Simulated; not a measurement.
**NaNO$_{2}$: computed properties**

These are results of DFT PBE, scalar-relativistic, plane waves, PAW, not measurements.

Plane waves to 420 eV, a k mesh through Γ of 8×8×8 on the computed 4-atom cell and Gaussian smearing (0.02 eV); no spin polarisation.

The structure is relaxed at this level of theory with its symmetry kept. Whether it is the stable form of this composition wasn't checked.

It takes space group Imm2 (No. 44, orthorhombic). The conventional cell has a = 3.659 Å, b = 5.475 Å, c = 5.616 Å, α = 90.00°, β = 90.00°, γ = 90.00°. Na (site symmetry mm2) has 6 O at 2.52 to 2.57 Å and 1 N at 2.60 Å as nearest neighbours. N (site symmetry mm2) is surrounded by 2 O at 1.27 Å. O (site symmetry m) is surrounded by 1 N at 1.27 Å.

```json
{"Volume per atom": "94.9 bohr³", "Formation energy from the elements' standard states (uncorrected)": "-0.881 eV/atom", "Kohn–Sham band gap": "2.50 eV", "Löwdin character of the top 1 eV of the valence band": "O 2p 74 %, N 2p 14 %, N 2s 8 %", "Löwdin character of the lowest 1 eV of the conduction band": "N 2p 50 %, O 2p 47 %", "Bader charges (e)": "Na (1 in the cell) 0.89, N (1 in the cell) 0.43, O (2 in the cell) -0.66"}
```

Cost: 1 run of about 2 core-minutes, on Intel Xeon Platinum 8259CL (Skylake/Cascade Lake) (shared hosts).